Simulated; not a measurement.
# MoSe2 (R3m): notebook

One crystal, MoSe2, is run at these levels: PBE; tasks: dielectric tensor, phonons.

Everything below comes from runs of the program. Logs are shortened: lines on timing, memory, paths and dates and some standing lists are left out, and cuts for length are marked.

**1. The structure**

Symmetry: R3m, No. 160, trigonal system. The conventional cell has a = 3.320 Å, b = 3.320 Å, c = 20.579 Å, α = 90.00°, β = 90.00°, γ = 120.00°. Mo (site symmetry 3m) has 6 Se at 2.53 Å as nearest neighbours. Se (site symmetry 3m) has 3 Mo at 2.53 Å as nearest neighbours. Se (site symmetry 3m) has 3 Mo at 2.53 Å as nearest neighbours.

Measurements of this composition are mostly on another form, of space group No. 194.

**2. Dielectric tensor, PBE**

File input.yaml:

```yaml
crystal:
  lattice:
    - [1.6600684646, 0.9584409749, 6.859786385]
    - [-1.6600684646, 0.9584409749, 6.859786385]
    - [0.0, -1.9168819498, 6.859786385]
  atoms:
    - { symbol: Mo, position: [0.66675996, 0.66675996, 0.66675996] }
    - { symbol: Se, position: [0.25306245, 0.25306245, 0.25306245] }
    - { symbol: Se, position: [0.41384459, 0.41384459, 0.41384459] }
kpoints:
  mp_grid: { grid: [9, 9, 9] }
scf:
  occupations: { method: fixed }
hamiltonian:
  xc: pbe
  pseudopotentials: { kind: all_electron, datasets: crystal }
output: {}
dielectric: {}
```

Potentials or basis: all-electron PAW datasets made for the crystal.

Run with:

```console
$ dft run input.yaml --threads 2 --pin off --max-ram 6144MiB --backend cpu --events-out ev --progress --plain --runs-dir out
```

Output:

```text
Warning: RAYON_NUM_THREADS=2 ignored (pool sized by the plan → 2); use --threads N
hamiltonian.pseudopotentials.datasets: crystal makes datasets for this crystal and solves the spheres of its atoms anew in each pass: cutoff 380.0 eV, the density's 1520.0 eV; for an error of 0.50 meV an atom under PBE, 1.5 meV for the cell; an energy difference from a run of another recipe may be off by several times the error for the cell, under r2SCAN by more, where some 0.1 meV an atom stays at smaller errors; in a run that uses the all-electron wave functions in the spheres, carries its plane waves along with the cell (elastic.basis: deformed) or is on a recipe of such a run or, without exact exchange, of a hybrid, they include no finite-basis correction of the energy (for plane waves above the cutoff): energies differ from those of runs with it by up to 1.1 meV an atom at a dataset_error of 0.2 meV (4 under r2SCAN), and by more at a larger error or with an open f shell (one dataset_recipe, of a run without it, keeps both alike, but for a hybrid, which always has it); Se in spheres of 1.349 Å, 16 of its electrons in bands; Mo in spheres of 1.180 Å, 14 of its electrons in bands
Engine: dft, x86_64-unknown-linux-gnu
Pseudopotentials: kind: all_electron
Pseudopotential: Mo, paw, valence charge 14, recommended cutoff 380 eV (normal), crystal/all_electron/pbe/scalar/gaussian/Mo, Koelling and Harmon's equation, gaussian nucleus
Pseudopotential: Se, paw, valence charge 16, recommended cutoff 380 eV (normal), crystal/all_electron/pbe/scalar/gaussian/Se, Koelling and Harmon's equation, gaussian nucleus
Functional definition: PBE
  parameter kappa = 0.804
  parameter beta = 0.06672455060314922
  exchange = pbe_x(kappa = kappa, mu = beta*pi^2/3)
  correlation = pbe_c(beta = beta)
davidson cushion auto → on  (no smearing: the cushion is to keep the highest requested band from converging to the state above it; pin scf.eigensolver.cushion to override)
Crystal: 3 atoms, lattice volume = 65.487 Å³
Basis set: ecut = 380 eV, 1101 PW (Γ), exchange–correlation on 96×96×96 points (8 copies of the dense FFT grid, shifted against one another)
Bands: 28, of which v1, the nominal top of the filled ones, is band 23 counted from 1 (22 counted from 0)
Symmetry: 6 space group operations
k-points: 205 of 729 (irreducible under 2 space group operations, time reversal used)
Non-local potential: Mo, projectors of the file, l = 0: 2, l = 1: 2, l = 2: 2
Non-local potential: Se, projectors of the file, l = 0: 1, l = 1: 1, l = 2: 3
PAW form: soft (Blöchl's): semilocal exchange-correlation on the pseudo side does not see the compensation charge
PAW one-centre angular grid: Mo, 590 points (default); XC on its mesh's 1833 points in the sphere
PAW one-centre angular grid: Se, 590 points (default); XC on its mesh's 1897 points in the sphere
Initial density: superposition of atomic densities (neutral atoms: chi_scale 0, normalization atom)
Initial wavefunctions: pseudopotential atomic-orbital guess
Functional: x = pbe(κ = 0.804, μ = 0.2195149727645171), c = pbe(β = 0.06672455060314922)
iter 1 solved again at ethr=1.08e-2 eV; its pass at ethr=1.00e-1 eV (dr2=4.97e0 eV) is discarded
SCF iter   1: F=—  HF=-242432.223045 eV  |F-HF|=—  |Δ(HF+E_count)|=         —  Δρ=7.23e-2  dr2=5.18e0  ethr=1.08e-2  ⟨swp⟩=2.6  Hψ=30052  notcnv=0
preconditioner: auto → Resta (q_TF=auto, 2.572 Å⁻¹)  ε∞=5.7  [insulator: Δε(μ)=1.124 eV  Ē_g=8.997 eV  n_scr=22 (ndim 8)  ℏωp=19.5 eV  f_vac=0.096  ε∞_Penn≈5.7]
SCF iter   2: F=—  HF=-242431.339449 eV  |F-HF|=—  |Δ(HF+E_count)|=   8.84e-1  Δρ=2.31e-2  dr2=8.81e-1  ethr=1.08e-2  ⟨swp⟩=3.0  Hψ=13856  notcnv=0
SCF iter   3: F=—  HF=-242431.247300 eV  |F-HF|=—  |Δ(HF+E_count)|=   9.21e-2  Δρ=1.37e-2  dr2=1.81e-1  ethr=1.92e-3  ⟨swp⟩=2.6  Hψ=12833  notcnv=0
iter 4 solved again at ethr=3.67e-5 eV; its pass at ethr=3.94e-4 eV (dr2=1.69e-2 eV) is discarded
SCF iter   4: F=—  HF=-242431.217178 eV  |F-HF|=—  |Δ(HF+E_count)|=   3.01e-2  Δρ=3.69e-3  dr2=1.72e-2  ethr=3.67e-5  ⟨swp⟩=2.0  Hψ=28830  notcnv=0
SCF iter   5: F=—  HF=-242431.217489 eV  |F-HF|=—  |Δ(HF+E_count)|=   3.11e-4  Δρ=1.64e-3  dr2=3.24e-3  ethr=3.67e-5  ⟨swp⟩=3.0  Hψ=13513  notcnv=0
SCF iter   6: F=—  HF=-242431.217532 eV  |F-HF|=—  |Δ(HF+E_count)|=   4.31e-5  Δρ=3.59e-4  dr2=1.67e-4  ethr=7.03e-6  ⟨swp⟩=3.0  Hψ=13285  notcnv=0
SCF iter   7: F=—  HF=-242431.217695 eV  |F-HF|=—  |Δ(HF+E_count)|=   1.63e-4  Δρ=1.69e-4  dr2=4.32e-5  ethr=3.64e-7  ⟨swp⟩=3.5  Hψ=17211  notcnv=0
SCF iter   8: F=—  HF=-242431.217710 eV  |F-HF|=—  |Δ(HF+E_count)|=   1.42e-5  Δρ=4.54e-5  dr2=2.09e-6  ethr=9.40e-8  ⟨swp⟩=3.2  Hψ=14613  notcnv=0
SCF iter   9: F=—  HF=-242431.217712 eV  |F-HF|=—  |Δ(HF+E_count)|=   2.07e-6  Δρ=1.95e-5  dr2=4.17e-7  ethr=4.54e-9  ⟨swp⟩=4.0  Hψ=20160  notcnv=0
SCF iter  10: F=—  HF=-242431.217712 eV  |F-HF|=—  |Δ(HF+E_count)|=   2.64e-7  Δρ=3.59e-6  dr2=8.31e-9  ethr=9.06e-10  ⟨swp⟩=3.8  Hψ=15451  notcnv=0
SCF iter  11: F=—  HF=-242431.217712 eV  |F-HF|=—  |Δ(HF+E_count)|=   2.08e-8  Δρ=8.56e-7  dr2=6.48e-10  ethr=1.81e-11  ⟨swp⟩=4.1  Hψ=15723  notcnv=0  defer=14
SCF iter  12: F=-242431.217712 eV  HF=-242431.217712 eV  |F-HF|=1.46e-10  |Δ(HF+E_count)|=  8.15e-10  Δρ=2.65e-7  dr2=7.94e-11  ethr=1.41e-12  ⟨swp⟩=4.0  Hψ=15604  notcnv=0  defer=5
2 of the run's printed levels, from 18.34 eV on, may lie off, as they stand: their residual norms reach 0.010 eV (residual_norms_ev in the JSON report holds each one's)
SCF 1 converged in 12 iterations: F = -242431.217712 eV  dr2 = 7.94e-11
the response reads at least the filled bands of the reference SCF and the lowest empty band at each k-point, and that SCF's band table does not vouch for those bands. The notice of the band table in this run's record says why
NSCF: frozen V_eff on 10 k-points
DFPT response loops at Γ: preconditioner auto → Resta (q_TF=auto, 2.572 Å⁻¹)  ε∞=7.1 (no band partly filled); β = 1.00, the filter's whole step (`scf.mixing.beta` (0.50) is not read by the response loops at its default; to damp them type it under 1.00, their step now; it binds the ground state too); Broyden in place of MSR1
WARN: field response: the 9×9×9 k-mesh looks too coarse for the field response at k = (0.1111, 0.4444, -0.2222), direct gap 1.430 eV: take ε∞, Z* and everything formed from them as unconverged in the mesh. The response there varies over an interband length of 2.20 Å as this mesh's differences read it, which a coarse mesh reads short; the mesh's real-space period, 29.9 Å, is under 14 times that, 30.8 Å: points inside a basis were not begun: none includes the bands' part inside the spheres of datasets made for the crystal; else type a denser kpoints.mp_grid, and compare
SCF converged after 12 iterations
Free energy (F): -242431.217712 eV
Harris-Foulkes:  -242431.217712 eV  (|F-HF|=1.46e-10)
Internal energy: -242431.217712 eV  (E = F + TS)
E sigma→0 (E₀):  -242431.217712 eV
Past the cutoff: waves up to 1.5 times it would add -0.000313 eV an atom, which no energy here includes
By the cutoff:   a pressure is off by up to 0.018 GPa (6 times that energy over an atom's volume, and 0.004 GPa: a bound that held against runs at twice the plane waves)
Past the cutoffs: a stress includes 0.0024 GPa for waves and charges beyond them
In the spheres:  the bands' charges fall short by 3.4e-6 e at most (sound up to 1e-3)
Fermi energy:    11.971051 eV
--- Per-component energies (eV) ---
  E_band       = -827.781791
  E_kinetic    = 590.658056
  E_local      = -4714.443313  (includes V_loc(G=0)·N_el)
  E_nonlocal   = -2877.721428
  E_hartree    = 2312.589686
  E_xc         = -283.251758
  E_vxc        = -368.568570  (∫ρ·V_xc dr)
  E_paw        = -249106.480168  (= ΣΔE_a)
  E_vpaw       = -14364.148575  (= ΣTr[D̂ρ^β])
  E_ewald      = -4633.831218
  E_smearing   = -0.000000  (= −TS)
  E_closure    = 16281.262430  (closes the sum)
  Σ components = -242431.217712   (vs F -242431.217712, Δ=0.00e0)
  The terms above E_closure are by the made datasets' own strengths, without shells solved beside the bands.
--- Band table (eV; the first three rows and the last of 205) ---
  k-point 0: bands = ["-49.0970", "-35.6495", "-35.6495", "-35.6490", "-35.6490", "-35.6130", "-35.6130", "-35.6117", "-35.6117", "-35.5986", "-35.5960", "-23.2386", "-23.0792", "-23.0792", "-2.5369", "-1.3439", "5.9823", "9.5367", "9.5367", "10.5181", "10.5181", "10.8914", "11.1820", "14.5340", "14.5340", "14.8604", "14.8604", "17.0994"]
  k-point 1: bands = ["-49.0946", "-35.6495", "-35.6491", "-35.6490", "-35.6485", "-35.6131", "-35.6130", "-35.6119", "-35.6118", "-35.5984", "-35.5958", "-23.2323", "-23.1081", "-23.0858", "-2.3719", "-1.2634", "6.1891", "9.1257", "9.7025", "9.7950", "10.2555", "11.1205", "11.2976", "14.1286", "14.2511", "14.6204", "14.7754", "17.9292"]
  k-point 2: bands = ["-49.0884", "-35.6494", "-35.6490", "-35.6479", "-35.6474", "-35.6133", "-35.6132", "-35.6124", "-35.6119", "-35.5978", "-35.5952", "-23.2164", "-23.1805", "-23.1024", "-1.9186", "-1.0436", "6.6786", "8.2396", "8.8038", "9.7132", "10.1418", "10.8525", "11.0223", "13.4012", "14.1393", "14.4663", "15.2093", "18.6977"]
  k-point 204: bands = ["-49.0946", "-35.6495", "-35.6491", "-35.6490", "-35.6485", "-35.6131", "-35.6131", "-35.6119", "-35.6117", "-35.5983", "-35.5959", "-23.2323", "-23.1081", "-23.0858", "-2.2504", "-1.4464", "6.8359", "8.9182", "9.1140", "9.6929", "10.2707", "10.5613", "11.7686", "14.1633", "14.3978", "14.5441", "14.8416", "18.5182"]
--- Dielectric response (ions clamped): 2 representative field directions + reference, on 205 of 729 k-points (Σ response iterations 23) ---
  k mesh reduced under 2 symmetry operations, with k and −k counted as one. Each operation leaves every solved perturbation unchanged. A smaller set is not considered because the run solves the response to a homogeneous field
  ε∞ (high-frequency dielectric tensor):
       15.747944     0.000000     0.000000
       -0.000000    15.747944     0.000000
        0.000000     0.000000     5.821861
  Born effective charges Z* (e; rows j = field, columns β = displacement):
    site 0:
        -1.75986    0.00000   -0.00000
        -0.00000   -1.75986   -0.00000
        -0.00000   -0.00000   -0.70553
    site 1:
         0.87598    0.00000    0.00000
        -0.00000    0.87598    0.00000
         0.00000   -0.00000    0.33838
    site 2:
         0.88389   -0.00000    0.00000
         0.00000    0.88389   -0.00000
         0.00000    0.00000    0.36715
  Z* charge neutrality: 3.711e-5 e pre-enforcement
  k-mesh period / interband length: 29.9 Å / 2.20 Å = 13.57 at k = (0.1111, 0.4444, -0.2222), direct gap 1.430 eV — UNDER 14: by this measure the k-mesh is too coarse for the response
```

Wall time 8.4 min (2 threads of AMD EPYC 7R13 (Zen 3), shared host); peak memory 3 GiB.

Results:

- Free energy: -242431.2177 eV
- Band gap on the k mesh: 1.18 eV, indirect (least direct gap 1.43 eV)
- Electronic dielectric tensor (diagonal): 15.75, 15.75, 5.82
- Born charges (mean of the diagonal): Mo -1.41; Se +0.70, +0.71 e

Electronic dielectric tensor:
```
15.75  0.00  0.00
 0.00 15.75  0.00
 0.00  0.00  5.82
```

Born effective charge tensors (e):
atom 1, Mo
```
-1.76  0.00  0.00
 0.00 -1.76  0.00
 0.00  0.00 -0.71
```
atom 2, Se
```
0.88 0.00 0.00
0.00 0.88 0.00
0.00 0.00 0.34
```
atom 3, Se
```
0.88 0.00 0.00
0.00 0.88 0.00
0.00 0.00 0.37
```

Caveat: an odd mesh through Γ misses points on the zone boundary, where band edges often lie.

**3. Phonons, PBE**

Changes to input.yaml since step 2:

```diff
@@ -12,7 +12,9 @@
 scf:
-  occupations: { method: fixed }
+  occupations: { method: fermi_dirac, width: 0.05 }
 hamiltonian:
   xc: pbe
-  pseudopotentials: { kind: all_electron, datasets: crystal }
+  pseudopotentials: { kind: all_electron, lapw: { basis_error: 0.002 } }
 output: {}
-dielectric: {}
+phonons:
+  method: fd
+  supercell: [1, 1, 1]
```

Potentials or basis: all-electron LAPW, scalar-relativistic.

Run with:

```console
$ dft run input.yaml --threads 2 --pin off --max-ram 6144MiB --backend cpu --events-out ev --progress --plain --runs-dir out
```

Output:

```text
Warning: RAYON_NUM_THREADS=2 ignored (pool sized by the plan → 2); use --threads N
LAPW: plane waves up to 8.608 Å⁻¹, error target 2.0e-3 eV per atom; small_component_spin mean_spin; Se in spheres of 1.211 Å, 24 of its electrons in bands, Dirac shells []; Mo in spheres of 1.245 Å, 30 of its electrons in bands, Dirac shells [] (how accurate: hamiltonian.pseudopotentials.lapw.basis_error, Limitations)
Engine: dft, x86_64-unknown-linux-gnu
Pseudopotentials: kind: all_electron
Pseudopotential: Mo, LAPW, valence charge 30, lapw/all_electron/scalar/gaussian/Mo, Koelling and Harmon's equation, gaussian nucleus
Pseudopotential: Se, LAPW, valence charge 24, lapw/all_electron/scalar/gaussian/Se, Koelling and Harmon's equation, gaussian nucleus
Functional definition: PBE
  parameter kappa = 0.804
[... 133 lines left out ...]
  k-point 84: bands = ["-363.9838", "-363.9566", "-363.9566", "-205.8566", "-205.8566", "-205.8503", "-205.8318", "-205.8318", "-195.9418", "-195.9412", "-135.4268", "-135.4268", "-135.4264", "-135.4264", "-135.3733", "-135.3723", "-49.0950", "-35.6519", "-35.6515", "-35.6515", "-35.6510", "-35.6143", "-35.6143", "-35.6131", "-35.6129", "-35.5991", "-35.5966", "-23.2328", "-23.1083", "-23.0860", "-2.2505", "-1.4465", "6.8359", "8.9182", "9.1140", "9.6928", "10.2707", "10.5613", "11.7686", "14.1631", "14.3977", "14.5440", "14.8414", "18.5176", "20.6269", "21.2591", "21.6283"]
--- Phonons: 6 displaced members + reference (amplitude 0.01 Å, Σ member SCF iterations 48) ---
  symmetry images taken by strict's conditions (phonons.symmetry_images: auto; settled by no image being taken that strict refuses)
  ASR residual: 8.807e-4 → 0.000e0 eV/Å²; symmetrization residual: 7.858e-4 eV/Å²
  largest component of a force at the reference: 2.2e-1 eV/Å
  ASR residual per site (eV/Å²): 7.59e-4 8.81e-4 5.21e-4
  Γ frequencies (cm⁻¹): 0.00 0.00 0.00 165.77 165.77 240.38 281.47 281.47 347.26
  density of states and harmonic sums: on the 22×22×22 q-mesh, interpolated from the force constants of a 1×1×1 supercell (no non-analytic term)
  largest difference from the sums on the solved wave vectors: F 4.75e-1 eV, S 7.33e-4 and C_V 2.58e-4 eV/K
  zero-point energy: 0.110311 eV/cell   skipped modes (ω ≤ 0): 36, of them read as no rigid motion or as one in doubt: 33 (5.917e-3 modes/cell left out, lowest 0.00 cm⁻¹)   left out of the sums: 6.89e-4 of the cell's modes: C_V's classical limit lies that fraction below 3 k_B per atom; for a crystal, a wire or a layer, F and S can be off by more, and a phonons.interpolated_qmesh denser along its periods is the remedy for the sampling
```

phdos.tsv:

```text
# omega_inv_cm	omega_thz	g_bin_mean(omega)[modes/inv_cm]
# format = dft-phdos/2
# interpolated_qmesh = 22 22 22
# force_constants_supercell = 1 1 1
# lo_to_splitting: not included (the non-analytic LO-TO correction is not applied to the interpolated dynamical matrix; polar crystals: no LO-TO splitting at GAMMA, and LO and other optical branches, acoustic branches and sound speeds, and with them the density of states and the thermodynamics, can be off between the wave vectors that the force constants were sampled on, most near GAMMA; a larger extent of the force constants narrows that region and is not shown to mend the acoustic slopes)
# g_bin_mean(omega): the modes in a bin one row spacing wide, centred on omega, divided by that spacing. A flat band (one whose frequency is the same at every q-point) is counted whole in the row whose bin holds it (on the edge of two bins, in the lower row). The modes of the run's own cell are the sum of g_bin_mean times the row spacing in inv_cm (a plain sum, not the trapezoid rule); for a one-atom cell on a GAMMA-only q-mesh every row is zero, so that sum is 0, not 3
0.000000	0.000000	8.491233e-6
0.694510	0.020821	6.792986e-5
1.389021	0.041642	1.358597e-4
2.083531	0.062463	2.037896e-4
2.778042	0.083284	2.717195e-4
3.472552	0.104104	3.396493e-4
[... 493 lines left out ...]
346.560709	10.389629	1.075631e-2
347.255219	10.410450	1.971733e-3
```

phthermo.tsv:

```text
# format = dft-phthermo/1
# interpolated_qmesh = 22 22 22
# force_constants_supercell = 1 1 1
# non_analytic_term = not included (the non-analytic LO-TO correction is not applied to the interpolated dynamical matrix; polar crystals: no LO-TO splitting at GAMMA, and LO and other optical branches, acoustic branches and sound speeds, and with them the density of states and the thermodynamics, can be off between the wave vectors that the force constants were sampled on, most near GAMMA; a larger extent of the force constants narrows that region and is not shown to mend the acoustic slopes)
# zero_point_energy_ev = 1.1031137579e-1
# n_skipped_modes = 36
# share_of_modes_left_out = 6.8870523416e-4
# vibrations_at_or_below_zero_n_entries = 33
# vibrations_at_or_below_zero_modes_per_cell = 5.9166040571e-3
# vibrations_at_or_below_zero_lowest_omega_inv_cm = 0.000
# rigid_motions_known_by = geometry
# t_k	f_vib_ev	s_ev_per_k	c_v_ev_per_k
0.0000	1.1031137579e-1	0.0000000000e0	0.0000000000e0
10.0000	1.1030892144e-1	1.0598793162e-6	3.0506729677e-6
20.0000	1.1027614737e-1	6.1988990418e-6	1.4634637139e-5
30.0000	1.1016872855e-1	1.6266412752e-5	3.9611324490e-5
40.0000	1.0992783725e-1	3.3168919828e-5	8.2832514314e-5
50.0000	1.0948017972e-1	5.7563563921e-5	1.3947638984e-4
[... 93 lines left out ...]
990.0000	-1.0084560605e0	1.7995981784e-3	7.6912089089e-4
1000.0000	-1.0264907586e0	1.8073286905e-3	7.6923767588e-4
```

Run time: 12 min. Hardware: 2 threads of AMD EPYC 7R13 (Zen 3), shared host; peak memory 1.2 GiB.

What came out:

| Item | Value |
| --- | --- |
| Free energy | -242431.2178 eV |
| Largest force | 0.219 eV/Å |
| Band gap on the k mesh | 1.18 eV, indirect (least direct gap 1.43 eV) |
| Highest phonon frequency at Γ, LO-TO splitting left out | 347 cm⁻¹ |

Forces on the atoms (eV/Å):
```
Mo   0.000  0.000  0.021
Se   0.000  0.000 -0.219
Se   0.000  0.000  0.198
```

Levels at points of the mesh, in eV from the valence-band top:
```csv
k point,band 35,band 36,band 37,band 38,band 39,band 40,band 41,band 42,band 43,band 44
"(0.00, 0.00, 0.00)",-2.43,-1.45,-1.45,-1.08,-0.79,2.56,2.56,2.89,2.89,5.13
```

Phonon frequencies in cm⁻¹ (negative: imaginary):
```csv
q point,frequencies
"(0.000, 0.000, 0.000)",0 0 0 166 166 240 281 281 347
```

Caveat: an odd mesh through Γ misses points on the zone boundary, where band edges often lie. PBE gaps usually lie below the measured ones, often by a third to a half.
